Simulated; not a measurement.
# Zr2Cu: lattice vibrations and screening, part 3 of 4

Aim: for Zr2Cu, find the equilibrium cell, relax to small forces and stress, compute the phonons at Γ and, if it has a gap, its response to an electric field and read the electric field gradients at the nuclei.

DFT PBEsol, scalar-relativistic, plane waves, PAW.

## Step 5: A stricter relaxation, with the smearing for a metal

Response functions are second derivatives at a minimum, so forces and stress are first brought close to zero on the mesh and occupations that the response runs use.

Input file input.yaml:

```yaml
crystal:
  lattice:
    - [-1.5938493917, 1.5938493917, 5.5210789789]
    - [1.5938493917, -1.5938493917, 5.5210789789]
    - [1.5938493917, 1.5938493917, -5.5210789789]
  atoms:
    - { symbol: Zr, position: [0.3465027734, 0.3465027734, 0.0] }
    - { symbol: Zr, position: [0.6534972266, 0.6534972266, 0.0] }
    - { symbol: Cu, position: [0.0, 0.0, 0.0] }
basis:
  ecutwfc: 420
kpoints:
  mp_grid: { grid: [18, 18, 18] }
hamiltonian:
  xc: pbesol
scf:
  occupations: { method: fermi_dirac, width: 0.15 }
output:
  forces: true
  stress: true
  eigenvalues: true
relax:
  adjacent_minimum: "off"
  f_tol: 0.001
  max_steps: 60
  cell: { stress_tol: 0.01 }
```

Started as:

```bash
> dft run input.yaml --threads 1 --pin off --max-ram 2560MiB --backend cpu --events-out ev --progress --plain --runs-dir out
```

The log of the run:

```text
Warning: RAYON_NUM_THREADS=1 ignored (pool sized by the plan → 1); use --threads N
basis.fft_grid_basis auto: the FFT boxes are laid along the combinations [[1, 0, 1], [0, 1, 1], [0, 0, 1]] of the cell's own vectors, 3.188, 3.188 and 5.963 Å long. The dense box has 24×24×40 points. Along the cell's own vectors, as sized, it would have 40×40×40, 2.78 times as many. Of the 16 symmetry operations that the crystal satisfies within crystal.symmetry.tolerance (time reversal apart; of a slab, those that keep its plane) the dense box along the cell's own vectors carries 16, and the one as laid loses 12 of those. basis.fft_grid_basis: typed keeps the cell's own vectors: state it where this run's energies or levels are differenced outside the engine with another run's, or held beside a run that keeps those vectors.
band count auto-derived: 27 (N_el = 43.0; filled up to band 22; 26 by the electrons, moments and atoms)
Engine: dft, x86_64-unknown-linux-gnu
Pseudopotentials: kind: paw
Pseudopotential: Zr, paw, valence charge 12, recommended cutoff 420 eV (normal), Zr.paw
Pseudopotential: Cu, paw, valence charge 19, recommended cutoff 420 eV (normal), Cu.paw
Functional definition: PBEsol
  exchange = pbesol_x
  correlation = pbesol_c
Crystal: 3 atoms, lattice volume = 56.102 Å³
Basis set: ecut = 420 eV, 1103 PW (Γ), FFT grids on a1+a3, a2+a3, a3, exchange–correlation on 48×48×80 points (8 copies of the dense FFT grid, shifted against one another)
Bands: 27, of which v1, the nominal top of the filled ones, is band 22 counted from 1 (21 counted from 0)
Symmetry: 16 space group operations
Space group: I4/mmm (ITA 139), of the structure as read, at distance tolerance 3.8e-5 Å
k-points: 480 of 5832
Non-local potential: Zr, projectors of the file, l = 0: 3, l = 1: 2, l = 2: 2, l = 3: 2
Non-local potential: Cu, projectors of the file, l = 0: 3, l = 1: 2, l = 2: 3, l = 3: 1
PAW form: soft (Blöchl's): semilocal exchange-correlation on the pseudo side does not see the compensation charge
PAW frozen core: Zr, regenerated for the run's functional, and the local potential with it (the file was generated under x = pbe(κ = 0.804, μ = 0.2195149727645171), c = pbe(β = 0.06672455060314922))
PAW frozen core: Cu, regenerated for the run's functional, and the local potential with it (the file was generated under x = pbe(κ = 0.804, μ = 0.2195149727645171), c = pbe(β = 0.06672455060314922))
PAW one-centre angular grid: Zr, 590 points (default); XC on 64 Gauss nodes
PAW one-centre angular grid: Cu, 590 points (default); XC on 64 Gauss nodes
Initial density: superposition of atomic densities (neutral atoms: chi_scale 0, normalization atom), corrected by the library's trained network
Initial wavefunctions: pseudopotential atomic-orbital guess
Functional: x = pbesol(κ = 0.804, μ = 0.12345679012345678), c = pbesol(β = 0.046)
SCF iter   1: F=—  HF=-14846.536366 eV  |F-HF|=—  |Δ(HF+E_count)|=         —  Δρ=1.24e-2  dr2=6.75e-2  ethr=1.77e-3  ⟨swp⟩=4.0  Hψ=44552  notcnv=0
preconditioner: auto → Kerker (q_TF=auto, 2.610 Å⁻¹)  [metal: Δε(μ)=0.013 eV  Ē_g=13.879 eV  σ=0.150 eV  W_gap=0.02  n_scr=20 (ndim 8)  ℏωp=27.6 eV  f_vac=0.000  D(μ)=2.00/eV (n_scr^D=12)]
SCF iter   2: F=—  HF=-14846.529308 eV  |F-HF|=—  |Δ(HF+E_count)|=   7.06e-3  Δρ=2.78e-3  dr2=5.27e-3  ethr=1.57e-4  ⟨swp⟩=2.0  Hψ=18894  notcnv=0
SCF iter   3: F=—  HF=-14846.528665 eV  |F-HF|=—  |Δ(HF+E_count)|=   6.43e-4  Δρ=1.96e-3  dr2=3.00e-3  ethr=1.23e-5  ⟨swp⟩=2.0  Hψ=19904  notcnv=0
SCF iter   4: F=—  HF=-14846.528355 eV  |F-HF|=—  |Δ(HF+E_count)|=   3.10e-4  Δρ=2.87e-4  dr2=6.89e-5  ethr=6.97e-6  ⟨swp⟩=2.0  Hψ=15211  notcnv=0
SCF iter   5: F=—  HF=-14846.528346 eV  |F-HF|=—  |Δ(HF+E_count)|=   9.28e-6  Δρ=8.97e-5  dr2=4.14e-6  ethr=1.60e-7  ⟨swp⟩=2.1  Hψ=18385  notcnv=0
SCF iter   6: F=—  HF=-14846.528347 eV  |F-HF|=—  |Δ(HF+E_count)|=   8.69e-7  Δρ=1.96e-5  dr2=2.29e-7  ethr=9.64e-9  ⟨swp⟩=2.0  Hψ=17206  notcnv=0
SCF iter   7: F=-14846.528347 eV  HF=-14846.528347 eV  |F-HF|=1.14e-8  |Δ(HF+E_count)|=   4.23e-8  Δρ=6.78e-6  dr2=2.05e-8  ethr=2.33e-10  ⟨swp⟩=4.1  Hψ=44808  notcnv=0
SCF 1 converged in 7 iterations: F = -14846.528347 eV  dr2 = 2.05e-8
relax step   1: F+E_penalty+E_count = -14846.52834667 eV  Δ(F+E_penalty+E_count) = +0.000e0 eV  max|allowed force component| = 3.563e-2 eV/Å  Δτ_max = 0.0000 Å  P = +0.176 GPa  Ω = 56.102 Å³  (7 SCF iters, dr2 threshold 1.00e-7 eV, accepted)
Crystal: 3 atoms, lattice volume = 56.503 Å³
Initial density: handed on by an earlier stage of this run
Initial wavefunctions: those handed on with the density
iter 1 solved again at ethr=6.27e-5 eV; its pass at ethr=3.10e-3 eV (dr2=2.70e-2 eV) is discarded
SCF iter   1: F=—  HF=-14846.529478 eV  |F-HF|=—  |Δ(HF+E_count)|=         —  Δρ=4.46e-3  dr2=2.67e-2  ethr=6.27e-5  ⟨swp⟩=1.0  Hψ=51537  notcnv=0
preconditioner: auto → Kerker (q_TF=auto, 2.607 Å⁻¹)  [metal: Δε(μ)=0.003 eV  Ē_g=13.935 eV  σ=0.150 eV  W_gap=0.00  n_scr=20 (ndim 8)  ℏωp=27.5 eV  f_vac=0.000  D(μ)=2.10/eV (n_scr^D=12)]
SCF iter   2: F=—  HF=-14846.527078 eV  |F-HF|=—  |Δ(HF+E_count)|=   2.40e-3  Δρ=1.46e-3  dr2=7.15e-3  ethr=6.20e-5  ⟨swp⟩=1.0  Hψ=12960  notcnv=0
SCF iter   3: F=—  HF=-14846.525971 eV  |F-HF|=—  |Δ(HF+E_count)|=   1.11e-3  Δρ=1.39e-3  dr2=2.04e-3  ethr=1.66e-5  ⟨swp⟩=2.1  Hψ=16347  notcnv=0
SCF iter   4: F=—  HF=-14846.525695 eV  |F-HF|=—  |Δ(HF+E_count)|=   2.76e-4  Δρ=2.71e-4  dr2=2.67e-5  ethr=4.74e-6  ⟨swp⟩=2.0  Hψ=15344  notcnv=0
SCF iter   5: F=—  HF=-14846.525696 eV  |F-HF|=—  |Δ(HF+E_count)|=   7.56e-7  Δρ=5.29e-5  dr2=1.31e-6  ethr=6.20e-8  ⟨swp⟩=2.4  Hψ=19611  notcnv=0
SCF iter   6: F=-14846.525697 eV  HF=-14846.525697 eV  |F-HF|=3.60e-8  |Δ(HF+E_count)|=   1.83e-6  Δρ=1.27e-5  dr2=1.24e-7  ethr=5.22e-10  ⟨swp⟩=5.1  Hψ=53575  notcnv=0
the search or the solves at the SCF's close seem to have found levels that the self-consistency loop had missed (the run counts 1). By its estimate they hold under 1e-12 electrons; where the run keeps them, the occupations were computed again with them
SCF 2 converged in 6 iterations: F = -14846.525697 eV  dr2 = 1.24e-7
relax step   2: F+E_penalty+E_count = -14846.52569743 eV  Δ(F+E_penalty+E_count) = +2.649e-3 eV  max|allowed force component| = 1.724e-1 eV/Å  Δτ_max = 0.0139 Å  P = -0.709 GPa  Ω = 56.503 Å³  energy of the carried Pulay correction = -7.553e-5 eV  (6 SCF iters, dr2 threshold 2.24e-7 eV, rejected (line search))
Crystal: 3 atoms, lattice volume = 56.189 Å³
iter 1 solved again at ethr=3.98e-5 eV; its pass at ethr=3.10e-3 eV (dr2=1.71e-2 eV) is discarded
SCF iter   1: F=—  HF=-14846.530939 eV  |F-HF|=—  |Δ(HF+E_count)|=         —  Δρ=3.59e-3  dr2=1.72e-2  ethr=3.98e-5  ⟨swp⟩=1.0  Hψ=51038  notcnv=0
preconditioner: auto → Kerker (q_TF=auto, 2.609 Å⁻¹)  [metal: Δε(μ)=0.008 eV  Ē_g=13.901 eV  σ=0.150 eV  W_gap=0.01  n_scr=20 (ndim 8)  ℏωp=27.6 eV  f_vac=0.000  D(μ)=2.02/eV (n_scr^D=12)]
SCF iter   2: F=—  HF=-14846.529418 eV  |F-HF|=—  |Δ(HF+E_count)|=   1.52e-3  Δρ=1.22e-3  dr2=4.81e-3  ethr=3.98e-5  ⟨swp⟩=1.0  Hψ=12960  notcnv=0
SCF iter   3: F=—  HF=-14846.528691 eV  |F-HF|=—  |Δ(HF+E_count)|=   7.28e-4  Δρ=1.18e-3  dr2=1.31e-3  ethr=1.12e-5  ⟨swp⟩=2.2  Hψ=16633  notcnv=0
SCF iter   4: F=—  HF=-14846.528510 eV  |F-HF|=—  |Δ(HF+E_count)|=   1.81e-4  Δρ=1.76e-4  dr2=1.19e-5  ethr=3.04e-6  ⟨swp⟩=2.1  Hψ=15439  notcnv=0
SCF iter   5: F=—  HF=-14846.528513 eV  |F-HF|=—  |Δ(HF+E_count)|=   2.93e-6  Δρ=2.58e-5  dr2=4.25e-7  ethr=2.76e-8  ⟨swp⟩=2.4  Hψ=20503  notcnv=0
SCF iter   6: F=—  HF=-14846.528514 eV  |F-HF|=—  |Δ(HF+E_count)|=   1.48e-6  Δρ=8.87e-6  dr2=5.91e-8  ethr=9.88e-10  ⟨swp⟩=2.0  Hψ=23338  notcnv=0
SCF iter   7: F=—  HF=-14846.528514 eV  |F-HF|=—  |Δ(HF+E_count)|=   2.38e-9  Δρ=2.41e-6  dr2=4.03e-9  ethr=1.37e-10  ⟨swp⟩=2.0  Hψ=17334  notcnv=0
SCF iter   8: F=—  HF=-14846.528514 eV  |F-HF|=—  |Δ(HF+E_count)|=  4.04e-10  Δρ=5.18e-7  dr2=1.93e-10  ethr=9.38e-12  ⟨swp⟩=2.0  Hψ=17216  notcnv=0
SCF iter   9: F=—  HF=-14846.528514 eV  |F-HF|=—  |Δ(HF+E_count)|=  5.46e-11  Δρ=7.41e-8  dr2=3.70e-12  ethr=1.00e-12  ⟨swp⟩=2.0  Hψ=16830  notcnv=0
SCF iter  10: F=-14846.528514 eV  HF=-14846.528514 eV  |F-HF|=5.46e-12  |Δ(HF+E_count)|=  1.82e-12  Δρ=1.58e-8  dr2=1.51e-13  ethr=1.00e-12  ⟨swp⟩=5.0  Hψ=47744  notcnv=0
the search or the solves at the SCF's close seem to have found levels that the self-consistency loop had missed (the run counts 2). By its estimate they hold under 1e-12 electrons; where the run keeps them, the occupations were computed again with them
SCF 3 converged in 10 iterations: F = -14846.528514 eV  dr2 = 1.51e-13
relax step   3: F+E_penalty+E_count = -14846.52851437 eV  Δ(F+E_penalty+E_count) = -1.677e-4 eV  max|allowed force component| = 2.268e-3 eV/Å  Δτ_max = 0.0024 Å  P = -0.019 GPa  Ω = 56.189 Å³  energy of the carried Pulay correction = -1.639e-5 eV  (10 SCF iters, accepted)
Crystal: 3 atoms, lattice volume = 56.186 Å³
iter 1 solved again at ethr=3.49e-9 eV; its pass at ethr=3.10e-3 eV (dr2=1.50e-6 eV) is discarded
SCF iter   1: F=—  HF=-14846.528526 eV  |F-HF|=—  |Δ(HF+E_count)|=         —  Δρ=4.96e-5  dr2=1.05e-6  ethr=3.49e-9  ⟨swp⟩=3.0  Hψ=64100  notcnv=0
preconditioner: auto → Kerker (q_TF=auto, 2.609 Å⁻¹)  [metal: Δε(μ)=0.001 eV  Ē_g=13.921 eV  σ=0.150 eV  W_gap=0.00  n_scr=20 (ndim 8)  ℏωp=27.6 eV  f_vac=0.000  D(μ)=2.03/eV (n_scr^D=12)]
SCF iter   2: F=—  HF=-14846.528528 eV  |F-HF|=—  |Δ(HF+E_count)|=   2.09e-6  Δρ=2.73e-5  dr2=3.64e-7  ethr=2.44e-9  ⟨swp⟩=1.0  Hψ=12960  notcnv=0
SCF iter   3: F=—  HF=-14846.528528 eV  |F-HF|=—  |Δ(HF+E_count)|=   8.31e-8  Δρ=1.17e-5  dr2=6.09e-8  ethr=8.48e-10  ⟨swp⟩=2.0  Hψ=17168  notcnv=0
iter 4 did not close the SCF: its close was put off for the readings that it lacked (scf_convergence_deferred on its scf_iter line)
SCF iter   4: F=-14846.528528 eV  HF=-14846.528528 eV  |F-HF|=2.01e-9  |Δ(HF+E_count)|=   1.27e-8  Δρ=2.64e-6  dr2=3.74e-9  ethr=1.42e-10  ⟨swp⟩=2.0  Hψ=16541  notcnv=0
iter 5 did not close the SCF: its close was put off for the readings that it lacked (scf_convergence_deferred on its scf_iter line)
SCF iter   5: F=-14846.528528 eV  HF=-14846.528528 eV  |F-HF|=9.09e-11  |Δ(HF+E_count)|=   1.04e-9  Δρ=6.25e-7  dr2=1.49e-10  ethr=8.70e-12  ⟨swp⟩=2.0  Hψ=18194  notcnv=0
SCF iter   6: F=-14846.528528 eV  HF=-14846.528528 eV  |F-HF|=1.82e-12  |Δ(HF+E_count)|=  1.64e-11  Δρ=1.11e-7  dr2=6.91e-12  ethr=1.00e-12  ⟨swp⟩=1.9  Hψ=37934  notcnv=0
SCF 4 converged in 6 iterations: F = -14846.528528 eV  dr2 = 6.91e-12
relax step   4: F+E_penalty+E_count = -14846.52852834 eV  Δ(F+E_penalty+E_count) = -1.397e-5 eV  max|allowed force component| = 2.441e-3 eV/Å  Δτ_max = 0.0000 Å  P = -0.013 GPa  Ω = 56.186 Å³  energy of the carried Pulay correction = -1.579e-5 eV  (6 SCF iters, dr2 threshold 5.43e-9 eV, accepted)
Crystal: 3 atoms, lattice volume = 56.180 Å³
iter 1 solved again at ethr=1.31e-8 eV; its pass at ethr=3.10e-3 eV (dr2=5.63e-6 eV) is discarded
SCF iter   1: F=—  HF=-14846.528532 eV  |F-HF|=—  |Δ(HF+E_count)|=         —  Δρ=6.77e-5  dr2=5.30e-6  ethr=1.31e-8  ⟨swp⟩=2.0  Hψ=62237  notcnv=0
preconditioner: auto → Kerker (q_TF=auto, 2.609 Å⁻¹)  [metal: Δε(μ)=0.003 eV  Ē_g=13.922 eV  σ=0.150 eV  W_gap=0.00  n_scr=20 (ndim 8)  ℏωp=27.6 eV  f_vac=0.000  D(μ)=2.03/eV (n_scr^D=12)]
SCF iter   2: F=—  HF=-14846.528534 eV  |F-HF|=—  |Δ(HF+E_count)|=   2.16e-6  Δρ=3.16e-5  dr2=1.66e-6  ethr=1.23e-8  ⟨swp⟩=1.0  Hψ=12960  notcnv=0
SCF iter   3: F=—  HF=-14846.528535 eV  |F-HF|=—  |Δ(HF+E_count)|=   5.98e-7  Δρ=3.23e-5  dr2=5.76e-7  ethr=3.86e-9  ⟨swp⟩=2.0  Hψ=17002  notcnv=0
SCF iter   4: F=—  HF=-14846.528535 eV  |F-HF|=—  |Δ(HF+E_count)|=   1.02e-7  Δρ=3.75e-6  dr2=9.98e-9  ethr=1.34e-9  ⟨swp⟩=2.0  Hψ=16324  notcnv=0
SCF iter   5: F=—  HF=-14846.528535 eV  |F-HF|=—  |Δ(HF+E_count)|=   3.43e-9  Δρ=1.70e-6  dr2=2.47e-9  ethr=2.32e-11  ⟨swp⟩=2.0  Hψ=17835  notcnv=0
SCF iter   6: F=-14846.528535 eV  HF=-14846.528535 eV  |F-HF|=9.46e-11  |Δ(HF+E_count)|=  8.37e-11  Δρ=3.22e-7  dr2=6.60e-11  ethr=4.19e-12  ⟨swp⟩=3.0  Hψ=36062  notcnv=0
SCF 5 converged in 6 iterations: F = -14846.528535 eV  dr2 = 6.60e-11
relax step   5: F+E_penalty+E_count = -14846.52853451 eV  Δ(F+E_penalty+E_count) = -6.169e-6 eV  max|allowed force component| = 6.936e-5 eV/Å  Δτ_max = 0.0002 Å  P = -0.001 GPa  Ω = 56.180 Å³  energy of the carried Pulay correction = -1.469e-5 eV  (6 SCF iters, dr2 threshold 1.80e-9 eV, accepted)
Initial wavefunctions: pseudopotential atomic-orbital guess (no wavefunctions were taken with the density)
iter 1 solved again at ethr=4.56e-9 eV; its pass at ethr=3.10e-3 eV (dr2=1.96e-6 eV) is discarded
SCF iter   1: F=—  HF=-14846.528547 eV  |F-HF|=—  |Δ(HF+E_count)|=         —  Δρ=8.09e-5  dr2=7.62e-8  ethr=4.56e-9  ⟨swp⟩=3.9  Hψ=85252  notcnv=0
SCF iter   2: F=—  HF=-14846.528549 eV  |F-HF|=—  |Δ(HF+E_count)|=   2.05e-6  Δρ=4.11e-5  dr2=1.96e-8  ethr=1.77e-10  ⟨swp⟩=1.3  Hψ=13162  notcnv=0
SCF iter   3: F=—  HF=-14846.528549 eV  |F-HF|=—  |Δ(HF+E_count)|=   8.57e-8  Δρ=2.18e-7  dr2=8.60e-12  ethr=4.57e-11  ⟨swp⟩=1.0  Hψ=12960  notcnv=0
SCF iter   4: F=—  HF=-14846.528549 eV  |F-HF|=—  |Δ(HF+E_count)|=  1.82e-12  Δρ=8.39e-8  dr2=1.95e-12  ethr=1.00e-12  ⟨swp⟩=1.9  Hψ=13694  notcnv=0
iter 5 did not close the SCF: its close was put off for the readings that it lacked (scf_convergence_deferred on its scf_iter line)
SCF iter   5: F=-14846.528549 eV  HF=-14846.528549 eV  |F-HF|=1.82e-12  |Δ(HF+E_count)|=  5.46e-12  Δρ=5.17e-8  dr2=1.00e-12  ethr=1.00e-12  ⟨swp⟩=1.0  Hψ=12960  notcnv=0
iter 6 did not close the SCF: its close was put off for the readings that it lacked (scf_convergence_deferred on its scf_iter line)
SCF iter   6: F=-14846.528549 eV  HF=-14846.528549 eV  |F-HF|=0.00e0  |Δ(HF+E_count)|=  3.64e-12  Δρ=8.66e-9  dr2=5.46e-14  ethr=1.00e-12  ⟨swp⟩=1.0  Hψ=12960  notcnv=0
iter 7 did not close the SCF: its close was put off for the readings that it lacked (scf_convergence_deferred on its scf_iter line)
SCF iter   7: F=-14846.528549 eV  HF=-14846.528549 eV  |F-HF|=0.00e0  |Δ(HF+E_count)|=    0.00e0  Δρ=3.18e-9  dr2=4.77e-15  ethr=1.00e-12  ⟨swp⟩=1.0  Hψ=12960  notcnv=0
iter 8 did not close the SCF: its close was put off for the readings that it lacked (scf_convergence_deferred on its scf_iter line)
SCF iter   8: F=-14846.528549 eV  HF=-14846.528549 eV  |F-HF|=7.28e-12  |Δ(HF+E_count)|=  3.64e-12  Δρ=1.10e-9  dr2=4.80e-16  ethr=1.00e-12  ⟨swp⟩=1.0  Hψ=12960  notcnv=0
SCF iter   9: F=-14846.528549 eV  HF=-14846.528549 eV  |F-HF|=3.64e-12  |Δ(HF+E_count)|=  3.64e-12  Δρ=2.41e-10  dr2=8.96e-18  ethr=1.00e-12  ⟨swp⟩=2.2  Hψ=35501  notcnv=0
SCF 6 converged in 9 iterations: F = -14846.528549 eV  dr2 = 8.96e-18
relax step   6: F+E_penalty+E_count = -14846.52854901 eV  Δ(F+E_penalty+E_count) = -1.449e-5 eV  max|allowed force component| = 6.480e-5 eV/Å  Δτ_max = 0.0000 Å  P = -0.001 GPa  Ω = 56.180 Å³  stress off target by 2.09e-3 GPa  SCF on the basis re-selected at this cell (its energy is not comparable with the rows above)  (9 SCF iters)
basis re-selected at this cell: Δ(F+E_penalty+E_count) = -1.449e-5 eV, ΔP = -0.000 GPa vs the last step (what re-selecting the basis moved, of the pressure what is left beyond the Pulay correction that the steps carried, after the strain that the cell walked since its last selection, with what the two solves' SCF thresholds leave and, on support functions, any second-order correction that the steps lacked; it is no measure of the basis error at this ecutwfc). This SCF's stress stands 2.09e-3 GPa from its target on what of the cell is left free (relax.cell.stress_tol is 1.00e-2 GPa) and its largest allowed force component is 6.48e-5 eV/Å (relax.f_tol is 1.00e-3 eV/Å): within both
SCF converged after 9 iterations
Free energy (F): -14846.528549 eV
Harris-Foulkes:  -14846.528549 eV  (|F-HF|=3.64e-12)
Internal energy: -14846.368067 eV  (E = F + TS)
E sigma→0 (E₀):  -14846.448308 eV
Entropy (-TS):   -0.160482 eV (-53.494 meV/atom)
Fermi energy:    15.075774 eV
--- Per-component energies (eV) ---
  E_band       = -564.579259
  E_kinetic    = 967.500994
  E_local      = -6384.232892  (includes V_loc(G=0)·N_el)
  E_nonlocal   = 551.158987
  E_hartree    = 2702.466672
  E_xc         = -410.722891
  E_vxc        = -497.092573  (∫ρ·V_xc dr)
  E_paw        = -7423.355897  (= ΣΔE_a)
  E_vpaw       = -606.847424  (= ΣTr[D̂ρ^β])
  E_aug_tail   = 0.000304  (compensation charges beyond the density's cutoff)
  E_ewald      = -4849.720988
  E_core_change = 0.537643  (= ΣΔE_core)
  E_smearing   = -0.160482  (= −TS)
  E_closure    = -0.000000  (closes the sum)
  Σ components = -14846.528549   (vs F -14846.528549, Δ=0.00e0)
--- Forces (eV/Å), atoms counted from 1 ---
  atom   1  Zr     0.00000000     0.00000000     0.00006480
  atom   2  Zr     0.00000000     0.00000000    -0.00006480
  atom   3  Cu     0.00000000     0.00000000     0.00000000
  max |Σ_I F_I| component: 3.04e-18 eV/Å
--- Stress (GPa, compression-positive) ---
       -0.002089      -0.000000       0.000000
       -0.000000      -0.002089       0.000000
       -0.000000      -0.000000       0.001289
  P = ⅓ Tr σ = -0.0010 GPa (-0.010 kbar)
--- Band table (eV; the first three rows and the last of 480) ---
  k-point 0: bands = ["-97.6834", "-55.2146", "-55.2146", "-55.1536", "-33.5378", "-33.3908", "-11.9322", "-11.3863", "-11.3863", "-11.2081", "-11.1599", "-11.1599", "8.2066", "11.1584", "11.2853", "11.8611", "11.9084", "11.9084", "12.0218", "13.3161", "14.7944", "15.4278", "17.1253", "17.1253", "17.1719", "17.8646", "17.8646"]
  k-point 1: bands = ["-97.6834", "-55.2147", "-55.2147", "-55.1535", "-33.5327", "-33.3897", "-11.9246", "-11.4139", "-11.4040", "-11.1920", "-11.1825", "-11.1730", "8.3267", "11.1805", "11.3192", "11.7839", "11.8857", "12.0021", "12.1058", "13.4117", "14.7121", "15.4469", "16.7755", "16.9430", "17.0579", "17.8443", "18.0469"]
  k-point 2: bands = ["-97.6834", "-55.2150", "-55.2150", "-55.1535", "-33.5179", "-33.3865", "-11.9039", "-11.4720", "-11.4544", "-11.2451", "-11.2104", "-11.1663", "8.6733", "11.2460", "11.4118", "11.7401", "11.8310", "11.9405", "12.4865", "13.6701", "14.4698", "15.4832", "16.4036", "16.6053", "16.8936", "17.7351", "17.8107"]
  k-point 479: bands = ["-97.6834", "-55.2146", "-55.2146", "-55.1536", "-33.5249", "-33.4041", "-11.7630", "-11.3987", "-11.3987", "-11.3916", "-11.1469", "-11.1469", "9.2119", "10.5543", "11.0230", "11.0330", "11.9113", "11.9113", "12.0254", "13.7084", "14.1808", "15.2014", "16.1715", "16.1715", "17.9852", "18.7042", "19.8906"]
--- Relaxed structure (5 steps of the walk, 4 accepted, 1 SCFs on fresh bases) ---
  F+E_penalty+E_count = -14846.52854901 eV   max|allowed force component| = 6.480e-5 eV/Å   (the final SCF, on the basis selected at the relaxed cell)
  cell:  # Å, volume = 56.1798 Å³
    - [-1.59259443301424, 1.59259443301424, 5.537450750050579]
    - [1.59259443301424, -1.59259443301424, 5.537450750050579]
    - [1.59259443301424, 1.59259443301424, -5.537450750050579]
  atoms:
    - { symbol: Zr, position: [0.3466987987215844, 0.3466987987215844, 2.9921880342785516e-35] }
    - { symbol: Zr, position: [0.6533012012784157, 0.6533012012784157, 8.672493043208927e-35] }
    - { symbol: Cu, position: [1.3091670144296298e-20, 1.3091670144296308e-20, 3.32350685318237e-35] }
```

Run time: 2.1 min. Hardware: 1 thread of Intel Xeon 6975P-C (Granite Rapids), shared host; peak memory 0.86 GiB.

Relaxation path:

| step | energy from step 1 (eV/cell) | largest force component (eV/Å) | pressure (GPa) | volume (Å³) |
| --- | --- | --- | --- | --- |
| 1 | 0.0000 | 0.0356 | 0.18 | 56.10 |
| 2 | 0.0027 | 0.1724 | -0.71 | 56.50 |
| 3 | -0.0002 | 0.0023 | -0.02 | 56.19 |
| 4 | -0.0002 | 0.0024 | -0.01 | 56.19 |
| 5 | -0.0002 | 0.0001 | 0.00 | 56.18 |
| 6 | -0.0002 | 0.0001 | 0.00 | 56.18 |

Step 1 is the start. Step 6 repeats the geometry before it on a plane-wave basis chosen anew for that cell, so its energy need not be comparable with the rows above. Step 2 was tried and not accepted.

Lengths and angles in the start's conventional setting:

|  | before | after | change |
| --- | --- | --- | --- |
| a (Å) | 3.188 | 3.185 | -0.1 % |
| b (Å) | 3.188 | 3.185 | -0.1 % |
| c (Å) | 11.042 | 11.075 | +0.3 % |
| volume (Å³/atom) | 18.70 | 18.73 | +0.1 % |
| shortest distance (Å) | 2.820 | 2.821 | 0.0 % |
| space group (0.01 Å) | I4/mmm | I4/mmm | same |

Forces and stress were held to the start's 16 operations: a distortion of lower symmetry was not tested.

[end of part 3 of 4]
